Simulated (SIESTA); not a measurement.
Runs of SIESTA 5.4.2 on NbW. It takes space group Cmmm (No. 65, orthorhombic). The conventional cell has a = 3.235 Å, b = 4.547 Å, c = 4.598 Å, α = 90.00°, β = 90.00°, γ = 90.00°. W (site symmetry mmm) is surrounded by 4 W at 2.79 Å and 4 Nb at 2.81 Å. Nb (site symmetry mmm) has 4 Nb at 2.79 Å and 4 W at 2.81 Å as nearest neighbours. The cell comes from a database or a generator and needn't be the stable form of this composition.

| task | level | potentials or basis | cell | gap on the mesh (eV) | pressure (GPa) | V0 of scaled cells (Å³/atom) | B0 (GPa) |
| --- | --- | --- | --- | --- | --- | --- | --- |
| single point | PBEsol | PseudoDojo 0.4 standard (PBEsol files), DZP (energy shift 0.003 Ry; two zetas on semicore shells) | as given | none | -4.1 | - | - |
| band structure | LDA | PseudoDojo 0.4 standard (LDA files), DZP (energy shift 0.003 Ry; two zetas on semicore shells) | as given | none | -9.1 | - | - |
| equation of state | PBEsol | PseudoDojo 0.4 standard (PBEsol files), DZP (energy shift 0.003 Ry; two zetas on semicore shells) | as given | - | - | 16.63 | (a) |
| single point | PBEsol | PseudoDojo 0.4 standard (PBEsol files), DZP (energy shift 0.003 Ry; two zetas on semicore shells) | atoms moved at random, drawn with an rms of 0.05 Å | none | -4.1 | - | - |
| equation of state | LDA | PseudoDojo 0.4 standard (LDA files), DZP (energy shift 0.003 Ry; two zetas on semicore shells) | as given | - | - | (b) | 269 |

Alike in all rows: no spin polarisation; k mesh 10 × 10 × 6; smearing fermi-dirac 0.05 eV; grid cutoff 800 Ry; energy shift 0.003 Ry.

Q: Fill in the values left out.

A: (a) 257; (b) 16.30.

Caveats: short orbitals over semicore shells can move pressures by several GPa; the basis of atomic orbitals isn't converged, which shifts pressures, moduli and gaps; the cell was scaled at fixed shape and fractional positions, which overstates the stiffness of a crystal with free parameters, most of all of layers and chains (some runs); spin-orbit coupling is left out, which moves the levels of the heavy elements (some runs).

A k mesh can miss the band edges, and the runs leave out spin-orbit coupling on Nb, W.

A gap of «none» marks a metal or a gap under the smearing width.

Runs at the PBE level aren't shown here.

Wall time of the runs with 2 atoms in the input: LDA band structure, 79 s; PBEsol single point (2 runs), 1.7 to 1.8 min each; LDA equation of state, 10 min; PBEsol equation of state, 12 min. They ran on one thread of Arm Neoverse V1 or Arm Neoverse V2. This isn't a like-for-like benchmark. The hosts were shared with other jobs, which can slow a run.
